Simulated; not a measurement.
# CrPdO2 (R-3m): further runs

One crystal, CrPdO2, is run at these levels: PBE; tasks: single point.

Everything below comes from runs of the program. Logs are shortened: lines on timing, memory, paths and dates and some standing lists are left out, and cuts for length are marked.

**1. The structure**

The structure is trigonal, space group R-3m (No. 166). Conventional cell: a = 2.944 Å, b = 2.944 Å, c = 18.058 Å, α = 90.00°, β = 90.00°, γ = 120.00°. Pd (site symmetry -3m) has 2 O at 2.01 Å as nearest neighbours. Around Cr (site symmetry -3m) lie 6 O at 1.97 Å. O (site symmetry 3m) is surrounded by 3 Cr at 1.97 Å and 1 Pd at 2.01 Å.

The cell is a database's computed one.

**2. Single point, PBE, collinear spin, ferromagnetic start**

input.yaml reads:

```yaml
crystal:
  lattice:
    - [1.4720562901, 0.8498920953, 6.0193976397]
    - [-1.4720562901, 0.8498920953, 6.0193976397]
    - [0.0, -1.6997841907, 6.0193976397]
  atoms:
    - { symbol: Pd, position: [0.0, 0.0, 0.0] }
    - { symbol: Cr, position: [0.5, 0.5, 0.5], spin: 3.0 }
    - { symbol: O, position: [0.11132591, 0.11132591, 0.11132591] }
    - { symbol: O, position: [0.88867409, 0.88867409, 0.88867409] }
hamiltonian:
  xc: pbe
  pseudopotentials: { kind: paw }
magnetization:
  spin_polarized: true
kpoints:
  mp_grid: { grid: [10, 10, 10] }
scf:
  occupations: { method: gaussian, width: 0.022 }
output:
  forces: true
  stress: true
  eigenvalues: true
```

Potentials or basis: built-in PAW.

Command:

```sh
> dft run input.yaml --threads 2 --pin off --max-ram 5632MiB --backend cpu --events-out ev --progress --plain --runs-dir out
```

Standard output:

```text
Warning: RAYON_NUM_THREADS=2 ignored (pool sized by the plan → 2); use --threads N
basis.fft_grid_basis auto: the FFT boxes are laid along the combinations [[1, 0, -1], [0, 1, -1], [0, 0, 1]] of the cell's own vectors, 2.944, 2.944 and 6.255 Å long. The dense box has 20×20×45 points. Along the cell's own vectors, as sized, it would have 45×45×45, 5.06 times as many. Of the 12 symmetry operations that the crystal satisfies within crystal.symmetry.tolerance (time reversal apart; of a slab, those that keep its plane) the dense box along the cell's own vectors carries 12, and the one as laid loses 8 of those. basis.fft_grid_basis: typed keeps the cell's own vectors: state it where this run's energies or levels are differenced outside the engine with another run's, or held beside a run that keeps those vectors.
Engine: dft, x86_64-unknown-linux-gnu
Pseudopotentials: kind: paw
Pseudopotential: Pd, paw, valence charge 18, recommended cutoff 420 eV (normal), Pd.paw
Pseudopotential: Cr, paw, valence charge 14, recommended cutoff 420 eV (normal), Cr.paw
Pseudopotential: O, paw, valence charge 6, recommended cutoff 420 eV (normal), O.paw
Functional definition: PBE
  parameter kappa = 0.804
  parameter beta = 0.06672455060314922
  exchange = pbe_x(kappa = kappa, mu = beta*pi^2/3)
  correlation = pbe_c(beta = beta)
Crystal: 4 atoms, lattice volume = 45.185 Å³
Basis set: ecut = 420 eV, 885 PW (Γ), FFT grids on a1−a3, a2−a3, a3, exchange–correlation on 40×40×90 points (8 copies of the dense FFT grid, shifted against one another)
Bands: 29, of which v1, the nominal top of the filled ones, is band 22 counted from 1 (21 counted from 0)
Symmetry: 12 space group operations
Space group: R-3m (ITA 166), of the structure as read, at distance tolerance 3.6e-5 Å
Magnetic group: BNS 166.97 (UNI 1327), of the structure as read, at distance tolerance 3.6e-5 Å
k-points: 116 of 1000
Non-local potential: Pd, projectors of the file, l = 0: 2, l = 1: 2, l = 2: 2, l = 3: 1
Non-local potential: Cr, projectors of the file, l = 0: 3, l = 1: 2, l = 2: 3, l = 3: 1
Non-local potential: O, projectors of the file, l = 0: 2, l = 1: 2, l = 2: 1
PAW form: soft (Blöchl's): semilocal exchange-correlation on the pseudo side does not see the compensation charge
PAW one-centre angular grid: Pd, 590 points (default); XC on 64 Gauss nodes
PAW one-centre angular grid: Cr, 590 points (default); XC on 64 Gauss nodes
PAW one-centre angular grid: O, 110 points (default); XC on 64 Gauss nodes
Initial density: superposition of atomic densities (chi_scale 0.1, normalization cell, long waves kept (reshape's long-wave potential 0.23 eV rms))
Starting moments: Σ|m| = 3 μB on 1 of 4 sites
Initial wavefunctions: pseudopotential atomic-orbital guess
Functional: x = pbe(κ = 0.804, μ = 0.2195149727645171), c = pbe(β = 0.06672455060314922)
SCF iter   1: F=—  HF=-11487.028657 eV  |F-HF|=—  |Δ(HF+E_count)|=         —  Δρ=7.12e-2 (↑7.12e-2 ↓5.61e-2)  dr2=6.92e0  dr2_m=3.00e-1  M=2.740 μB ∫|m|=3.004 μB  β_m=0.30  ethr=3.10e-3  ⟨swp⟩=5.3  Hψ=23918  notcnv=0
Mixer restart at iter 1: flushing history
preconditioner: auto → none  [insulator: Δε(μ)=0.041 eV  Ē_g=10.440 eV  σ=0.022 eV  W_gap=0.50  n_scr=16 (ndim 8)  ℏωp=29.2 eV  f_vac=0.000  D(μ)=1.18/eV (n_scr^D=4)  ε∞_Penn≈8.8]
SCF iter   2: F=—  HF=-11486.985957 eV  |F-HF|=—  |Δ(HF+E_count)|=   4.27e-2  Δρ=7.92e-2 (↑7.92e-2 ↓4.85e-2)  dr2=1.31e1  dr2_m=3.50e-1  M=2.000 μB ∫|m|=2.258 μB  β_m=0.22  ethr=3.10e-3  ⟨swp⟩=2.7  Hψ=14990  notcnv=0  defer=345
preconditioner: auto → Kerker (q_TF=auto, 2.716 Å⁻¹)  [metal: Δε(μ)=0.003 eV  Ē_g=10.535 eV  σ=0.022 eV  W_gap=0.08  n_scr=16 (ndim 8)  ℏωp=29.2 eV  f_vac=0.000  D(μ)=4.12/eV (n_scr^D=42)]
spin=Collinear: Kerker preconditioning applied to the charge; magnetization (m = ρ↑ − ρ↓) channel mixes plain (no charge-response kernel on spin).
SCF iter   3: F=—  HF=-11486.032044 eV  |F-HF|=—  |Δ(HF+E_count)|=   9.54e-1  Δρ=3.45e-2 (↑3.45e-2 ↓3.38e-2)  dr2=4.91e-1  dr2_m=1.74e-1  M=2.814 μB ∫|m|=2.938 μB  β_m=0.52  ethr=3.10e-3  ⟨swp⟩=2.0  Hψ=11252  notcnv=0  defer=370
SCF iter   4: F=—  HF=-11485.943641 eV  |F-HF|=—  |Δ(HF+E_count)|=   8.84e-2  Δρ=1.39e-2 (↑1.39e-2 ↓1.21e-2)  dr2=3.11e-1  dr2_m=1.54e-2  M=2.789 μB ∫|m|=2.877 μB  β_m=0.65  ethr=1.12e-3  ⟨swp⟩=2.0  Hψ=9849  notcnv=0  defer=365
SCF iter   5: F=—  HF=-11485.927467 eV  |F-HF|=—  |Δ(HF+E_count)|=   1.62e-2  Δρ=8.07e-3 (↑8.07e-3 ↓6.12e-3)  dr2=1.08e-1  dr2_m=1.03e-2  M=2.805 μB ∫|m|=2.903 μB  β_m=0.62  ethr=7.06e-4  ⟨swp⟩=2.0  Hψ=7984  notcnv=0  defer=365
SCF iter   6: F=—  HF=-11485.919446 eV  |F-HF|=—  |Δ(HF+E_count)|=   8.02e-3  Δρ=4.24e-3 (↑3.82e-3 ↓4.24e-3)  dr2=9.16e-3  dr2_m=4.73e-3  M=2.810 μB ∫|m|=2.946 μB  β_m=0.81  ethr=2.47e-4  ⟨swp⟩=2.0  Hψ=8888  notcnv=0  defer=365
SCF iter   7: F=—  HF=-11485.920213 eV  |F-HF|=—  |Δ(HF+E_count)|=   7.67e-4  Δρ=2.55e-3 (↑2.55e-3 ↓5.45e-4)  dr2=4.28e-3  dr2_m=6.93e-4  M=2.798 μB ∫|m|=2.957 μB  β_m=0.73  ethr=2.08e-5  ⟨swp⟩=2.1  Hψ=12914  notcnv=0  defer=371
SCF iter   8: F=—  HF=-11485.920255 eV  |F-HF|=—  |Δ(HF+E_count)|=   4.16e-5  Δρ=1.21e-3 (↑1.21e-3 ↓9.76e-4)  dr2=1.11e-3  dr2_m=3.54e-4  M=2.803 μB ∫|m|=2.957 μB  β_m=0.71  ethr=9.73e-6  ⟨swp⟩=2.0  Hψ=8287  notcnv=0  defer=371
SCF iter   9: F=—  HF=-11485.920125 eV  |F-HF|=—  |Δ(HF+E_count)|=   1.30e-4  Δρ=7.61e-4 (↑7.61e-4 ↓4.58e-4)  dr2=3.25e-4  dr2_m=1.17e-4  M=2.803 μB ∫|m|=2.959 μB  β_m=0.86  ethr=2.53e-6  ⟨swp⟩=1.0  Hψ=6728  notcnv=0  defer=371
SCF iter  10: F=—  HF=-11485.920089 eV  |F-HF|=—  |Δ(HF+E_count)|=   3.59e-5  Δρ=8.15e-5 (↑8.15e-5 ↓7.28e-5)  dr2=4.02e-6  dr2_m=1.69e-6  M=2.803 μB ∫|m|=2.961 μB  β_m=0.93  ethr=7.38e-7  ⟨swp⟩=1.6  Hψ=7655  notcnv=0  defer=371
SCF iter  11: F=—  HF=-11485.920720 eV  |F-HF|=—  |Δ(HF+E_count)|=   6.31e-4  Δρ=3.20e-5 (↑3.20e-5 ↓1.98e-5)  dr2=5.34e-7  dr2_m=8.09e-8  M=2.803 μB ∫|m|=2.961 μB  β_m=0.88  ethr=9.14e-9  ⟨swp⟩=2.0  Hψ=11384  notcnv=0  defer=371
SCF iter  12: F=—  HF=-11485.920720 eV  |F-HF|=—  |Δ(HF+E_count)|=   8.57e-9  Δρ=1.11e-5 (↑1.11e-5 ↓6.56e-6)  dr2=8.12e-8  dr2_m=5.64e-9  M=2.803 μB ∫|m|=2.962 μB  β_m=0.94  ethr=1.21e-9  ⟨swp⟩=2.0  Hψ=11469  notcnv=0  defer=371
SCF iter  13: F=-11485.920720 eV  HF=-11485.920720 eV  |F-HF|=3.43e-8  |Δ(HF+E_count)|=   2.46e-8  Δρ=5.42e-6 (↑5.42e-6 ↓2.35e-6)  dr2=4.04e-8  dr2_m=1.52e-9  M=2.803 μB ∫|m|=2.962 μB  ethr=1.85e-10  ⟨swp⟩=7.0  Hψ=25897  notcnv=0
SCF 1 converged in 13 iterations: F = -11485.920720 eV  dr2 = 4.04e-8
SCF converged after 13 iterations
Magnetization: 2.8029 μB (23.4015 up, 20.5985 down)
Absolute magnetization: 2.9628 μB (∫|ρ↑−ρ↓|, with the PAW one-centre terms)
Spin contamination: 0.1354 ħ² per cell (⟨S²⟩ above its minimum at these occupations)
Per-site moments (μB) at R_I (Å): [(-0.027675682821089006, 0.8292672133656752), (2.311240290343927, 0.8133653653747266), (0.006866518567541791, 0.8133653653747266), (0.006866518567541815, 0.8133653653747266)]
Free energy (F): -11485.920720 eV
Harris-Foulkes:  -11485.920720 eV  (|F-HF|=3.43e-8)
Internal energy: -11485.920323 eV  (E = F + TS)
E sigma→0 (E₀):  -11485.920521 eV
Entropy (-TS):   -0.000397 eV (-0.099 meV/atom)
Fermi energy:    13.757575 eV
--- Per-component energies (eV) ---
  E_band       = -428.282251
  E_kinetic    = 1204.117640
  E_local      = -4202.472264  (includes V_loc(G=0)·N_el)
  E_nonlocal   = 395.521305
  E_hartree    = 1695.083783
  E_xc         = -453.638663
  E_vxc        = -575.065190  (∫ρ·V_xc dr)
  E_paw        = -5262.708987  (= ΣΔE_a)
  E_vpaw       = -640.559613  (= ΣTr[D̂ρ^β])
  E_aug_tail   = 0.005635  (compensation charges beyond the density's cutoff)
  E_ewald      = -4861.828773
  E_smearing   = -0.000397  (= −TS)
  E_closure    = 0.000000  (closes the sum)
  Σ components = -11485.920720   (vs F -11485.920720, Δ=0.00e0)
--- Forces (eV/Å), atoms counted from 1 ---
  atom   1  Pd    -0.00000000    -0.00000000     0.00000000
  atom   2  Cr    -0.00000000     0.00000000    -0.00000000
  atom   3  O      0.00000000    -0.00000000     0.14604626
  atom   4  O     -0.00000000     0.00000000    -0.14604626
  max |Σ_I F_I| component: 1.38e-28 eV/Å
--- Stress (GPa, compression-positive) ---
        3.463835       0.000000       0.000000
        0.000000       3.463835      -0.000000
        0.000000      -0.000000       4.057647
  P = ⅓ Tr σ = 3.6618 GPa (36.618 kbar)
--- Band table (eV; the first three rows and the last of 232) ---
  k-point 0 ↑: bands = ["-70.4910", "-59.3202", "-36.6097", "-35.9539", "-35.9539", "-30.6703", "-30.5978", "-30.5978", "-6.6967", "-5.0657", "5.4311", "7.7460", "7.7460", "9.1373", "9.7931", "10.8825", "10.8825", "11.4520", "11.4520", "12.1299", "12.1299", "12.6202", "12.6202", "13.0192", "16.5471", "16.7891", "16.7891", "19.7338", "22.4631"]
  k-point 1 ↑: bands = ["-70.4897", "-59.3180", "-36.6080", "-35.9679", "-35.9574", "-30.6666", "-30.6181", "-30.6022", "-6.5918", "-5.0815", "5.5615", "7.4995", "7.8207", "9.2593", "10.0191", "10.4269", "10.5871", "11.3850", "11.6173", "12.0321", "12.1399", "12.7179", "12.8500", "13.0574", "16.5038", "16.7263", "16.7450", "20.2431", "22.6983"]
  k-point 2 ↑: bands = ["-70.4862", "-59.3121", "-36.6036", "-36.0046", "-35.9666", "-30.6713", "-30.6566", "-30.6138", "-6.3074", "-5.1254", "5.9109", "7.0983", "8.0134", "8.8966", "10.0137", "10.0652", "10.3827", "11.3423", "11.8178", "12.0273", "12.1640", "12.8286", "13.2067", "13.2267", "16.1112", "16.5922", "17.0549", "21.3617", "23.3283"]
  k-point 115 ↓: bands = ["-70.5169", "-56.4383", "-36.6190", "-35.9882", "-35.9882", "-27.8313", "-27.7811", "-27.7811", "-6.4383", "-5.2622", "7.0227", "8.0371", "8.3876", "8.3876", "9.1581", "10.2794", "10.2794", "11.4192", "11.4192", "12.9990", "12.9990", "15.4300", "15.4300", "16.3492", "17.7750", "17.8343", "17.8343", "18.9591", "22.9878"]
```

Wall time 10 s (2 threads of Intel Xeon Platinum 8488C (Sapphire Rapids), shared host); peak memory 0.56 GiB.

What came out:

```
Free energy            : -11485.9207 eV
Pressure               : 3.7 GPa
Largest force          : 0.146 eV/Å
Band gap on the k mesh : none (metal or under the smearing width)
Net moment             : 2.80 μB per cell
Absolute moment        : 2.96 μB per cell
Site moments           : Pd -0.03; Cr +2.31; O +0.01 μB
```

Forces in eV/Å, atoms in the order of the input:
```
Pd   0.000  0.000  0.000
Cr   0.000  0.000  0.000
O    0.000  0.000  0.146
O    0.000  0.000 -0.146
```

Levels at points of the mesh, in eV from the Fermi level:
Spin up:
```csv
k point,band 20,band 21,band 22,band 23,band 24,band 25,band 26,band 27
"(0.00, 0.00, 0.00)",-1.63,-1.63,-1.14,-1.14,-0.74,2.79,3.03,3.03
"(0.00, 0.00, -0.50)",-1.21,-0.59,-0.45,-0.37,0.72,2.44,2.74,3.47
"(0.00, -0.50, -0.50)",-1.35,-0.59,-0.45,-0.41,0.67,2.71,2.99,3.39
"(-0.50, -0.50, -0.50)",-1.31,-1.31,-0.75,-0.75,-0.21,2.78,2.78,4.00
```
Spin down:
```
              k point  band 19  band 20  band 21  band 22  band 23  band 24
   (0.00, 0.00, 0.00)    -2.34    -1.39    -1.39     1.67     1.69     1.69
  (0.00, 0.00, -0.50)    -1.20    -0.49     0.73     1.16     2.67     2.68
 (0.00, -0.50, -0.50)    -1.49    -0.49     0.12     1.88     2.69     2.73
(-0.50, -0.50, -0.50)    -2.34    -0.76    -0.76     1.67     1.67     2.59
```

Caveat: the pressure holds a Pulay correction of +0.6 GPa for the finite cutoff; a cell with one magnetic atom can't hold antiferromagnetic order, which such compounds often take; semilocal functionals often make such compounds metallic where correlation or magnetic order opens a gap, which also shifts bond lengths. With open d or f shells a metallic result of PBE can be an artefact of self-interaction; +U or a hybrid may open a gap.

**3. Single point, PBE, collinear spin, ferromagnetic start**

Changes to input.yaml since step 2:

```diff
@@ -18,3 +18,3 @@
 scf:
-  occupations: { method: gaussian, width: 0.022 }
+  occupations: { method: gaussian, width: 0.023 }
 output:
```

Potentials or basis: built-in PAW.

Command:

```sh
> dft run input.yaml --threads 2 --pin off --max-ram 5632MiB --backend cpu --events-out ev --progress --plain --runs-dir out
```

Wall time 11 s (2 threads of Intel Xeon Platinum 8488C (Sapphire Rapids), shared host); peak memory 0.57 GiB.

The run converged. Its results:

| Item | Value |
| --- | --- |
| Free energy | -11485.9207 eV |
| Pressure | 3.7 GPa |
| Largest force | 0.146 eV/Å |
| Band gap on the k mesh | none (metal or under the smearing width) |
| Net moment | 2.80 μB per cell |
| Absolute moment | 2.96 μB per cell |
| Site moments | Pd -0.03; Cr +2.31; O +0.01 μB |

Forces in eV/Å, atoms in the order of the input:
```
Pd   0.000  0.000  0.000
Cr   0.000  0.000  0.000
O    0.000  0.000  0.146
O    0.000  0.000 -0.146
```

Stress tensor (GPa, compression positive):
```
3.46 0.00 0.00
0.00 3.46 0.00
0.00 0.00 4.06
```

Levels at points of the mesh, in eV from the Fermi level:
Spin up:
```csv
k point,band 20,band 21,band 22,band 23,band 24,band 25,band 26,band 27
"(0.00, 0.00, 0.00)",-1.63,-1.63,-1.14,-1.14,-0.74,2.79,3.03,3.03
"(0.00, 0.00, -0.50)",-1.21,-0.59,-0.45,-0.36,0.72,2.44,2.74,3.47
"(0.00, -0.50, -0.50)",-1.35,-0.59,-0.45,-0.41,0.67,2.71,2.99,3.39
"(-0.50, -0.50, -0.50)",-1.31,-1.31,-0.75,-0.75,-0.21,2.78,2.78,4.00
```
Spin down:
| k point | band 17 | band 18 | band 19 | band 20 | band 21 | band 22 | band 23 | band 24 | band 25 | band 26 |
| --- | --- | --- | --- | --- | --- | --- | --- | --- | --- | --- |
| (0.00, 0.00, 0.00) | -2.86 | -2.34 | -2.34 | -1.39 | -1.39 | 1.67 | 1.69 | 1.69 | 3.48 | 4.27 |
| (0.00, 0.00, -0.50) | -3.82 | -1.89 | -1.20 | -0.49 | 0.73 | 1.16 | 2.67 | 2.68 | 3.62 | 3.96 |
| (0.00, -0.50, -0.50) | -3.85 | -2.41 | -1.49 | -0.49 | 0.12 | 1.88 | 2.69 | 2.73 | 3.37 | 3.96 |
| (-0.50, -0.50, -0.50) | -3.48 | -2.34 | -2.34 | -0.76 | -0.76 | 1.67 | 1.67 | 2.59 | 4.02 | 4.08 |

Caveat: the pressure holds a Pulay correction of +0.6 GPa for the finite cutoff; a cell with one magnetic atom can't hold antiferromagnetic order, which such compounds often take; semilocal functionals often make such compounds metallic where correlation or magnetic order opens a gap, which also shifts bond lengths.

(Continued in part 2 of 2.)
